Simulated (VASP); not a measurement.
ScAs: equation of state with PBE

The system is ScAs.

```
As Sc
1.0
     0.00000    2.73200    2.73200
     2.73200    0.00000    2.73200
     2.73200    2.73200    0.00000
As Sc
1 1
Cartesian
  2.7320 2.7320 2.7320
  0.0000 0.0000 0.0000
```

```
Program             : VASP 6.6.1
Task                : equation of state
Functional          : PBE
Potentials or basis : VASP PAW PBE potentials, release 64 (As, Sc_sv)
Cutoff              : 520 eV
k mesh              : 8 × 8 × 8
Occupations         : fermi-dirac, width 0.05 eV
Spin                : no spin polarisation
```

```json
{"Equilibrium volume": "20.69 Å³/atom", "Bulk modulus": "86 GPa", "Pressure derivative of the bulk modulus": "3.9"}
```

Energy against volume, from the lowest point:
| volume (Å³/atom) | energy (meV/atom) |
| --- | --- |
| 19.168 | 33.83 |
| 19.576 | 17.47 |
| 19.983 | 6.71 |
| 20.391 | 1.05 |
| 20.799 | 0.00 |
| 21.207 | 3.14 |
| 21.615 | 10.07 |

All runs of the series together: 2.7 min on 1 thread of Intel(R) Xeon(R) Platinum 8488C (Sapphire Rapids), on a shared host.

PBE usually gives volumes a little too large and moduli too small. Zero-point motion and thermal expansion aren't in these numbers.
